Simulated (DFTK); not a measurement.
# BaTe under changes of volume

One of the cells (39.652 Å³/atom); the others are scaled copies at fixed shape and fractional positions:

```xyz
2
Lattice="0.0000 3.4100 3.4100 3.4100 0.0000 3.4100 3.4100 3.4100 0.0000" Properties=species:S:1:pos:R:3 pbc="T T T"
Ba    0.0000    0.0000    0.0000
Te    3.4100    3.4100    3.4100
```

```yaml
Program: DFTK 0.8.2
Functional: PBEsol
Potentials_or_basis: dojo.nc.sr.pbesol.v0_4_1.standard.upf (PBEsol)
Cutoff: 1088 eV
k_mesh: 7 × 7 × 7
Occupations: fermi-dirac, width 0.05 eV
Spin: no spin polarisation
```

```csv
volume (Å³/atom),energy over the lowest point (meV/atom),pressure (GPa),gap on the mesh (eV)
37.273,66.89,5.0,1.17
38.066,?,?,?
38.859,27.64,3.0,1.28
39.652,15.02,2.1,1.34
40.445,6.47,1.3,1.38
41.238,1.58,0.6,1.43
42.031,0.00,0.0,1.47
```

Problem. What does the run at 38.066 Å³/atom give?

Solution. Energy over the lowest point 44.76 meV/atom; pressure 3.9 GPa; gap on the mesh 1.23 eV.

Worked out: A Birch-Murnaghan fit of order 3 (a polynomial in V^(-2/3)) to the other rows has its minimum at 42.04 Å³/atom, just outside them, with B0 = V·E''(V) = 32 GPa and B' = 4.4. It gives 44.76 meV/atom at 38.066 Å³/atom, against the run's 44.76, and -dE/dV = 3.9 GPa, against 3.9. A parabola through the other rows of the gap, of slope 2.73 eV per unit of ln V there, gives 1.23 eV, against the run's 1.23.

Energies are extrapolated to zero smearing.

Caveats: the minimum lies near or beyond the end of the volumes run; this release of the barium file is off; spin-orbit coupling is left out, which moves the levels of the heavy elements; an odd mesh through Γ misses points on the zone boundary, where band edges often lie.

Run times: 7 timed runs behind this (PBEsol single point; inputs of 2 atoms) took 55 to 67 s of wall time each (median 59 s), on one thread of Intel Xeon 6975P-C (Granite Rapids). Launch command: `julia --threads=1 run.jl`. The hosts were shared with other jobs, which can slow a run.
